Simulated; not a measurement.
The system is KZnF3.

```
Zn K F
1.0
     4.05000    0.00000    0.00000
     0.00000    4.05000    0.00000
     0.00000    0.00000    4.05000
Zn K F
1 1 3
Direct
  0.50000 0.50000 0.50000
  0.00000 0.00000 0.00000
  0.50000 0.00000 0.50000
  0.00000 0.50000 0.50000
  0.50000 0.50000 0.00000
```

Program: an electronic-structure code. Alike in all runs: task band structure; potentials or basis all-electron LAPW, scalar-relativistic; no spin polarisation; cell as given; k mesh 7 × 7 × 7; cutoff (eV) 384; smearing fermi-dirac 0.05 eV; basis error allowed 0.002 eV/atom.

Task: Order these runs on this cell by their band gap on the k mesh, lowest first.
A. level PBE
B. level r2SCAN
C. level PBEsol

Result: C (3.84 eV), A (3.99 eV), B (4.78 eV).

Caveats: the mesh misses the band edges, which the band path finds closer together.

Cost: 3 timed runs behind this (inputs of 5 atoms) took 5.7 to 6.6 s of wall time each, on 4 threads of Intel Xeon 6975P-C (Granite Rapids). The hosts were shared, and the program was a development build.
